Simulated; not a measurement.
## NbRh under strain

All numbers below come from DFT PBEsol, scalar-relativistic, plane waves, PAW. Settings: 420 eV cutoff, 12×18×12 k-mesh, Gaussian smearing of 0.10 eV, no spin polarisation.

The relaxed crystal:

```
Nb Rh
1.0
     4.51700    0.00000    0.00000
     0.00000    2.80298    0.00000
     0.00000    0.00000    4.86426
Nb Rh
2 2
Direct
  0.25000 0.00000 0.19509
  0.75000 0.00000 0.80491
  0.25000 0.50000 0.68668
  0.75000 0.50000 0.31332
```

Deformation: biaxial strain in the a-b plane, with the length and tilt of c and the atoms relaxed, all within the symmetry that the strain leaves. Energies are extrapolated to zero smearing. On this cell's mesh the reference holds a stress of up to 0.31 GPa.

```csv
strain (%),ΔE (meV/atom),a (Å),b (Å),c (Å)
-4.5,90.9,4.314,2.677,5.081
-3.0,39.8,4.381,2.719,4.996
-1.5,9.5,4.449,2.761,4.928
+0.0,0.0,4.517,2.803,4.864
+1.5,9.0,4.585,2.845,4.805
+3.0,33.6,4.653,2.887,4.743
+4.5,69.9,4.720,2.929,4.676
```

What stiffness (1/V) d²E/dε² at zero strain does a cubic fit over all points give?

A cubic fit gives (1/V) d²E/dε² = 824 GPa at zero strain (twice the biaxial modulus).

How does the free axis c answer a small strain?

Between the innermost points its strain is -0.84 times the applied one.

Wall times with 4 atoms in the input, where recorded: PBEsol single point, 44 s; PBEsol cell relaxation (6 runs), 3.6 to 6.2 min each. They ran on one thread of Arm Neoverse V1. Each time covers all that its run computed. The hosts were shared, so the times are rough. The program was a development build.
